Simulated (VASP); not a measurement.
Crystal: TePtSe.

```
Pt Se Te
1.0
     3.90767    0.00000    0.00000
    -1.95383    3.38414    0.00000
     0.00000    0.00000    5.34242
Pt Se Te
1 1 1
Direct
  0.33333 0.66667 0.99249
  0.66667 0.33333 0.75490
  0.00000 0.00000 0.25261
```

The cell comes from a database or a generator and needn't be the stable form of this composition.

Base run:

- Program: VASP 6.6.1
- Functional: LDA
- Potentials or basis: VASP PAW LDA potentials, release 64 (Pt, Se, Te)
- Cutoff: 520 eV
- k mesh: 6 × 6 × 4
- Occupations: gaussian, width 0.05 eV
- Spin: collinear spin, ferromagnetic start
- Starting moments: [0.5, 0.0, 0.0] μB
- Hubbard terms: Pt d U = 8 eV

Its results: band gap on the k mesh none (metal or under the smearing width); pressure -9.1 GPa; net moment 0.00 μB per cell; largest force 0.604 eV/Å.

Question: After a change of settings the same cell gave: band gap on the k mesh none (metal or under the smearing width); pressure -6.9 GPa; net moment 0.00 μB per cell; largest force 0.345 eV/Å. Which change was it?
A. further incar settings from ALGO = Normal; EDIFF = 1e-06 to ALGO = Fast; EDIFF = 1e-06
B. hubbard terms from Pt d U = 8 eV to Pt d U = 5 eV
C. spin from collinear spin, ferromagnetic start to collinear spin, zero start; moments at the start from [0.5, 0.0, 0.0] to [0.0, 0.0, 0.0]

Answer: B.

Cost: 6 timed runs behind this (LDA+U single point; inputs of 3 atoms) took 23 to 27 s of wall time each (median 26 s), on one MPI rank of Intel Xeon 6975P-C (Granite Rapids). Launch command: `mpirun -np 1 vasp_std > vasp.out`. The hosts were shared with other jobs, which can slow a run.
